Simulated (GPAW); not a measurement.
Crystal: Ir.

```
CELL_PARAMETERS angstrom
2.75138 0.00000 0.00000
-1.37569 2.38276 0.00000
0.00000 0.00000 4.46229
ATOMIC_POSITIONS crystal
Ir 0.33333 0.66667 0.25000
Ir 0.66667 0.33333 0.75000
```

This isn't the form of Ir at room conditions, which is fcc.

| Quantity | Value |
| --- | --- |
| Program | GPAW 26.7.0 |
| Task | relaxation of cell and atoms |
| Functional | PBEsol |
| Dispersion | D3 |
| Potentials or basis | PAW data sets generated in the run's folder for this functional |
| Cutoff | 600 eV |
| Basis | pw |
| k mesh | 8 × 8 × 5 |
| Occupations | fermi-dirac, width 0.05 eV |
| Spin | no spin polarisation |

At the start: pressure -19.9 GPa; volume 14.63 Å³/atom.

Problem. Where does the relaxation end?

Solution. Over 6 steps the energy falls by 53.8 meV/atom and the volume is 13.81 Å³/atom (-5.6 %); space group P6_3/mmc (No. 194, to 0.05 Å).

The path:
```csv
step,energy change (eV),largest force (eV/Å),pressure (GPa),volume (Å³)
1,0.0000,0.0000,-19.94,29.25
2,-0.0959,0.0000,-7.09,28.14
3,-0.1073,0.0000,0.71,27.57
4,-0.1075,0.0000,0.00,27.62
5,-0.1075,0.0000,-0.04,27.62
6,-0.1076,0.0000,-0.02,27.62
```

Final structure:
```
Ir
1.0
     2.70238    0.00000    0.00000
    -1.35119    2.34033    0.00000
     0.00000    0.00000    4.36726
Ir
2
Direct
  0.33333 0.66667 0.25000
  0.66667 0.33333 0.75000
```

Caveat: the real-space grid changes only in steps as the cell moves; pairwise dispersion overbinds metals, which lowers pressure and volume.

Cost: the PBEsol+D3 cell relaxation behind this (2 atoms in its input) took 58 s of wall time on one thread of AMD EPYC 7R43 (Zen 3). The host was shared, so the time is rough.
